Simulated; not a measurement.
Geometry optimisation: input, command and trajectory.

```yaml
crystal:
  lattice:
    - [4.49678, 0.0, 0.0]
    - [0.0, 4.49678, 0.0]
    - [0.0, 0.0, 4.49678]
  atoms:
    - { symbol: Si, position: [0.8601, 0.8601, 0.8601] }
    - { symbol: Si, position: [0.6399, 0.1399, 0.3601] }
    - { symbol: Si, position: [0.3601, 0.6399, 0.1399] }
    - { symbol: Si, position: [0.1399, 0.3601, 0.6399] }
    - { symbol: Ni, position: [0.147, 0.147, 0.147] }
    - { symbol: Ni, position: [0.353, 0.853, 0.647] }
    - { symbol: Ni, position: [0.647, 0.353, 0.853] }
    - { symbol: Ni, position: [0.853, 0.647, 0.353] }
basis:
  ecutwfc: 420
kpoints:
  mp_grid: { grid: [8, 8, 8] }
hamiltonian:
  xc: pbesol
scf:
  occupations: { method: gaussian, width: 0.1 }
output:
  forces: true
  stress: true
  eigenvalues: true
relax:
  adjacent_minimum: "off"
  f_tol: 0.01
  max_steps: 40
```

```bash
dft run input.yaml --threads 2 --pin off --max-ram 5120MiB --backend cpu --events-out ev --progress --plain --runs-dir out
```

Level of theory: DFT PBEsol, scalar-relativistic, plane waves, PAW.

Of 5 frames 5 are shown, positions in Å and forces in eV/Å; the SCF threshold varies from step to step. Spin polarisation was left out; whether the Ni atoms would carry moments isn't shown by this run.

```xyz
8
Lattice="4.4968 0.0000 0.0000 0.0000 4.4968 0.0000 0.0000 0.0000 4.4968" Properties=species:S:1:pos:R:3:forces:R:3 pbc="T T T" step=1 free_energy_over_end_meV_per_atom=31.27
Si    3.8677    3.8677    3.8677   -0.6681   -0.6681   -0.6681
Si    2.8775    0.6291    1.6193    0.6681    0.6681   -0.6681
Si    1.6193    2.8775    0.6291   -0.6681    0.6681    0.6681
Si    0.6291    1.6193    2.8775    0.6681   -0.6681    0.6681
Ni    0.6610    0.6610    0.6610    0.1933    0.1933    0.1933
Ni    1.5874    3.8358    2.9094   -0.1933   -0.1933    0.1933
Ni    2.9094    1.5874    3.8358    0.1933   -0.1933   -0.1933
Ni    3.8358    2.9094    1.5874   -0.1933    0.1933   -0.1933
8
Lattice="4.4968 0.0000 0.0000 0.0000 4.4968 0.0000 0.0000 0.0000 4.4968" Properties=species:S:1:pos:R:3:forces:R:3 pbc="T T T" step=2 free_energy_over_end_meV_per_atom=14.74
Si    3.8487    3.8487    3.8487   -0.4524   -0.4524   -0.4524
Si    2.8965    0.6481    1.6003    0.4524    0.4524   -0.4524
Si    1.6003    2.8965    0.6481   -0.4524    0.4524    0.4524
Si    0.6481    1.6003    2.8965    0.4524   -0.4524    0.4524
Ni    0.6636    0.6636    0.6636    0.1059    0.1059    0.1059
Ni    1.5848    3.8332    2.9120   -0.1059   -0.1059    0.1059
Ni    2.9120    1.5848    3.8332    0.1059   -0.1059   -0.1059
Ni    3.8332    2.9120    1.5848   -0.1059    0.1059   -0.1059
8
Lattice="4.4968 0.0000 0.0000 0.0000 4.4968 0.0000 0.0000 0.0000 4.4968" Properties=species:S:1:pos:R:3:forces:R:3 pbc="T T T" step=3 free_energy_over_end_meV_per_atom=0.11
Si    3.8073    3.8073    3.8073   -0.0210   -0.0210   -0.0210
Si    2.9379    0.6895    1.5589    0.0210    0.0210   -0.0210
Si    1.5589    2.9379    0.6895   -0.0210    0.0210    0.0210
Si    0.6895    1.5589    2.9379    0.0210   -0.0210    0.0210
Ni    0.6639    0.6639    0.6639    0.0233    0.0233    0.0233
Ni    1.5845    3.8329    2.9123   -0.0233   -0.0233    0.0233
Ni    2.9123    1.5845    3.8329    0.0233   -0.0233   -0.0233
Ni    3.8329    2.9123    1.5845   -0.0233    0.0233   -0.0233
8
Lattice="4.4968 0.0000 0.0000 0.0000 4.4968 0.0000 0.0000 0.0000 4.4968" Properties=species:S:1:pos:R:3:forces:R:3 pbc="T T T" step=4 free_energy_over_end_meV_per_atom=0.03
Si    3.8066    3.8066    3.8066   -0.0116   -0.0116   -0.0116
Si    2.9386    0.6902    1.5582    0.0116    0.0116   -0.0116
Si    1.5582    2.9386    0.6902   -0.0116    0.0116    0.0116
Si    0.6902    1.5582    2.9386    0.0116   -0.0116    0.0116
Ni    0.6664    0.6664    0.6664    0.0110    0.0110    0.0110
Ni    1.5820    3.8304    2.9147   -0.0110   -0.0110    0.0110
Ni    2.9147    1.5820    3.8304    0.0110   -0.0110   -0.0110
Ni    3.8304    2.9147    1.5820   -0.0110    0.0110   -0.0110
8
Lattice="4.4968 0.0000 0.0000 0.0000 4.4968 0.0000 0.0000 0.0000 4.4968" Properties=species:S:1:pos:R:3:forces:R:3 pbc="T T T" step=5 free_energy_over_end_meV_per_atom=0.00
Si    3.8053    3.8053    3.8053    0.0029    0.0029    0.0029
Si    2.9398    0.6915    1.5569   -0.0029   -0.0029    0.0029
Si    1.5569    2.9398    0.6915    0.0029   -0.0029   -0.0029
Si    0.6915    1.5569    2.9398   -0.0029    0.0029   -0.0029
Ni    0.6688    0.6688    0.6688   -0.0017   -0.0017   -0.0017
Ni    1.5795    3.8279    2.9172    0.0017    0.0017   -0.0017
Ni    2.9172    1.5795    3.8279   -0.0017    0.0017    0.0017
Ni    3.8279    2.9172    1.5795    0.0017   -0.0017    0.0017
```

Time: 80 s on 2 threads of AMD EPYC 7R43 64-Core Processor (Zen 3), on a shared host, peak memory 0.51 GiB.